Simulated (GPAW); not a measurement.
TiP:

```
Ti P
1.0
     4.23391    0.00000    0.00000
    -2.11696    3.66667    0.00000
     0.00000    0.00000    4.87092
Ti P
2 2
Direct
  0.33333 0.66667 0.25000
  0.66667 0.33333 0.75000
  0.66667 0.33333 0.25000
  0.33333 0.66667 0.75000
```

The cell comes from a database or a generator and needn't be the stable form of this composition.

Base run:

| Quantity | Value |
| --- | --- |
| Program | GPAW 26.7.0 |
| Functional | PBEsol |
| Potentials or basis | PAW data sets generated in the run's folder for this functional |
| Cutoff | 600 eV |
| Basis | pw |
| k mesh | 6 × 6 × 5 |
| Occupations | fermi-dirac, width 0.05 eV |
| Spin | no spin polarisation |
| Hubbard terms | Ti d U = 8 eV |

Its results: pressure 3.9 GPa.

The run is repeated on the same cell with these changes: hubbard terms from Ti d U = 8 eV to none. What comes out?

Pressure -3.5 GPa.

Caveats: U without spin polarisation on a metal has little footing (some runs); the U is typed as a test and isn't derived for this compound (some runs).

Not every run made on this cell is shown here.

Wall-clock times with 4 atoms in the input: PBEsol band structure, 2.1 min; PBEsol+U band structure, 2.7 min. They ran on one thread of Arm Neoverse V2. This isn't a like-for-like benchmark. The hosts were shared, so the times are rough.
